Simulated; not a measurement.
## LiTaWO6 — ¹⁸¹Ta nuclear quadrupole resonance

Cell: a computed structure from the Materials Project (it need not be an observed phase), atoms as given.

Space group Imma (No. 74); a = 7.3409, b = 7.4192, c = 10.4213 Å.

| site | Wyckoff | site symmetry | x | y | z |
| --- | --- | --- | --- | --- | --- |
| Li | 4b | 2/m.. | 0.0000 | 0.0000 | 0.5000 |
| Ta | 4c | .2/m. | 0.2500 | 0.2500 | 0.2500 |
| W | 4a | 2/m.. | 0.0000 | 0.5000 | 0.0000 |
| O7 | 16j | 1 | 0.1880 | 0.0614 | 0.1219 |
| O11 | 4e | mm2 | 0.5000 | 0.7500 | 0.4433 |
| O12 | 4e | mm2 | 0.0000 | 0.2500 | 0.3243 |

One atom of each set is listed; the run and its k-mesh use a cell of 18 atoms with edges of 7.37, 7.37, 7.37 Å.

The numbers come from a DFT calculation (PBE, plane waves and PAW, scalar-relativistic, 420 eV cutoff, Γ-centred 5×5×5 k-points, Fermi–Dirac smearing 0.02 eV).

¹⁸¹Ta: I = 7/2, Q = 3170 mb (year-2017 value). Static lattice, zero field.

(1) Predict the zero-field ¹⁸¹Ta lines of each site.

Answers

(1) For I = 7/2 and η = 0 the lines are |C_Q|/14 times 1, 2 and 3; η shifts the lowest up most.

```json
{"site": "Ta", "atoms": "2", "V_zz (10²¹ V/m²)": "-8.13", "C_Q (MHz)": "-623", "η": "0.22", "line frequencies (MHz)": "51.7, 86.9, 132.9"}
```

The largest force is 0.5 eV/Å, so the atoms aren't at the calculated equilibrium and relaxing them would move these values. Without spin–orbit coupling the gradients at and beside Ta can be off by some per cent, at some sites by more. With these PAW files V_zz is typically within 2 to 3 % of all-electron values, but misses above 10 % occur on Ta.

The run behind this (18 atoms in its input) took 60 s (wall time) on one thread of Arm Neoverse V2. Command: `dft run input.yaml --threads 1 --pin off --max-ram 2560MiB --backend cpu --events-out ev --progress --plain --runs-dir out`. The host was shared with other jobs. The program was a development build.
